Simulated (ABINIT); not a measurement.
The system is CSO.

```
CELL_PARAMETERS angstrom
2.60072 -3.62786 0.00000
2.60072 3.62786 0.00000
-0.93099 0.00000 4.14162
ATOMIC_POSITIONS crystal
S 0.31168 0.31168 0.99850
O 0.78374 0.78374 0.43643
C 0.58039 0.58039 0.24835
```

The cell comes from a database or a generator and needn't be the stable form of this composition.

```yaml
Program: ABINIT 10.8.3 (patched build)
Task: relaxation of cell and atoms
Functional: LDA
Potentials_or_basis: PseudoDojo NC SR LDA v0.4.1 standard
Cutoff: 1143 eV
k_mesh: 5 × 5 × 5
Occupations: fermi-dirac, width 0.05 eV
Spin: no spin polarisation
```

At the start: pressure -2.2 GPa; volume 26.05 Å³/atom.

Task: Where does the relaxation end?

Result: Over 40 steps the energy falls by 44.0 meV/atom and the volume is 18.03 Å³/atom (-30.8 %); space group R3m (No. 160, to 0.05 Å).

The path:
| step | energy change (eV) | largest force (eV/Å) | pressure (GPa) | volume (Å³) |
| --- | --- | --- | --- | --- |
| 1 | 0.0000 | 1.4029 | -2.20 | 78.15 |
| 2 | 0.0056 | 2.0496 | 0.84 | 77.63 |
| 3 | -0.0137 | 0.1281 | -0.73 | 77.70 |
| 4 | -0.0147 | 0.0622 | -0.77 | 77.53 |
| 5 | -0.0303 | 0.9148 | -0.94 | 74.00 |
| 6 | -0.0613 | 2.1055 | -0.84 | 65.13 |
| 7 | -0.0801 | 2.2828 | -0.04 | 56.85 |
| 8 | -0.0962 | 1.1239 | -0.50 | 57.95 |
| 9 | -0.1039 | 0.1159 | -0.01 | 57.03 |
| 10 | -0.1045 | 0.1216 | -0.02 | 57.00 |
| 11 | -0.1224 | 0.3329 | 0.25 | 52.31 |
| 12 | -0.1253 | 0.1611 | 0.04 | 55.07 |
| 13 | -0.1261 | 0.1496 | 0.03 | 54.47 |
| 14 | -0.1270 | 0.1199 | 0.06 | 53.84 |
| 15 | -0.1280 | 0.0648 | 0.05 | 53.56 |
| 16 | -0.1289 | 0.0364 | 0.03 | 53.76 |
| 17 | -0.1291 | 0.0527 | 0.03 | 54.07 |
| 18 | -0.1292 | 0.0588 | 0.03 | 54.27 |
| 19 | -0.1295 | 0.0633 | 0.03 | 54.57 |
| 20 | -0.1299 | 0.0858 | 0.04 | 54.79 |
| 21 | -0.1305 | 0.0869 | 0.05 | 54.82 |
| 22 | -0.1310 | 0.0535 | 0.03 | 54.54 |
| 23 | -0.1311 | 0.0306 | 0.00 | 54.24 |
| 24 | -0.1311 | 0.0326 | -0.01 | 54.14 |
| 25 | -0.1312 | 0.0409 | -0.02 | 54.01 |
| 26 | -0.1313 | 0.0500 | -0.02 | 53.87 |
| 27 | -0.1314 | 0.0596 | -0.02 | 53.70 |
| 28 | -0.1317 | 0.0596 | -0.03 | 53.64 |
| 29 | -0.1320 | 0.0374 | -0.02 | 53.80 |
| 30 | -0.1321 | 0.0055 | 0.00 | 54.01 |
| 31 | -0.1321 | 0.0015 | 0.00 | 54.09 |
| 32 | -0.1321 | 0.0010 | 0.00 | 54.09 |
| 33 | -0.1321 | 0.0004 | 0.00 | 54.09 |
| 34 | -0.1321 | 0.0014 | 0.00 | 54.10 |
| 35 | -0.1321 | 0.0035 | -0.01 | 54.10 |
| 36 | -0.1321 | 0.0064 | -0.01 | 54.11 |
| 37 | -0.1321 | 0.0085 | -0.02 | 54.11 |
| 38 | -0.1321 | 0.0074 | -0.02 | 54.10 |
| 39 | -0.1321 | 0.0032 | -0.01 | 54.09 |
| 40 | -0.1321 | 0.0003 | 0.00 | 54.09 |

Final structure:
```
S O C
1.0
     2.50966   -2.88247    0.03182
     2.50966    2.88247    0.03182
    -0.84772    0.00000    3.72756
S O C
1 1 1
Cartesian
  0.7094 0.0000 3.6546
  3.5677 0.0000 1.7542
  2.7073 0.0000 0.9723
```

Caveat: the volume moved by over 15 %.
